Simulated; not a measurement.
# SiO₂: stiffness from a series of strains

```xyz
6
Lattice="4.1801 0.0000 0.0000 0.0000 4.1801 0.0000 0.0000 0.0000 2.6678" Properties=species:S:1:pos:R:3 pbc="T T T"
Si    0.0000    0.0000    0.0000
Si    2.0901    2.0901    1.3339
O     1.2820    1.2820    0.0000
O     0.8080    3.3721    1.3339
O     2.8981    2.8981    0.0000
O     3.3721    0.8080    1.3339
```

Atom numbers follow the list: Si1, Si2, O3, O4, O5, O6.

The cell is COD entry 9001276, as deposited and not checked against the literature; nothing was relaxed.

Level of theory: DFT, PBEsol, all-electron LAPW, scalar-relativistic.

Numerical set-up: a Γ-centred 6×6×9 k mesh, Fermi–Dirac smearing of 0.03 eV, basis error target 1 meV/atom, no spin polarisation.

The strain is applied along the Cartesian axes of the cell as listed (γ is the engineering shear, twice εxy = εyz = εzx). Fractional coordinates are held (clamped ions).

σ is the change of stress from the unstrained cell, whose pressure is 3.89 GPa (positive in compression); in σ tension is positive, so slopes are stress–strain coefficients at that pressure.

Only quantities that a quadratic follows smoothly over the whole series are listed; rougher ones are left out.

```tsv
γ	σxy (GPa)	σyz (GPa)
-0.0300	-9.78	-7.93
-0.0200	-6.45	-5.21
-0.0100	-3.19	-2.57
0.0000	0.00	0.00
0.0200	6.19	4.97
0.0300	9.19	7.37
```

(1) Fit the series and read off the stiffness at zero strain.

(2) One run, at γ = 0.0100, is withheld. Predict its row.

Answers

(1) Least-squares fits y = p0 + p1 x + p2 x² to the rows give σxy (GPa): p1 = 316, p2 = -330; σyz (GPa): p1 = 255, p2 = -320.

(2) The fits give 3.13, 2.52; the run gave 3.13, 2.51.

Run times: 7 timed runs behind this (inputs of 6 atoms) took 45 to 79 s of wall time each (median 51 s), on 2 threads of Arm Neoverse N1 or Arm Neoverse V2. Launch command: `dft run input.yaml --threads 2 --pin off --max-ram 8192MiB --backend cpu --events-out ev --progress --plain --runs-dir out`. The hosts were shared with other jobs. The program was a development build.
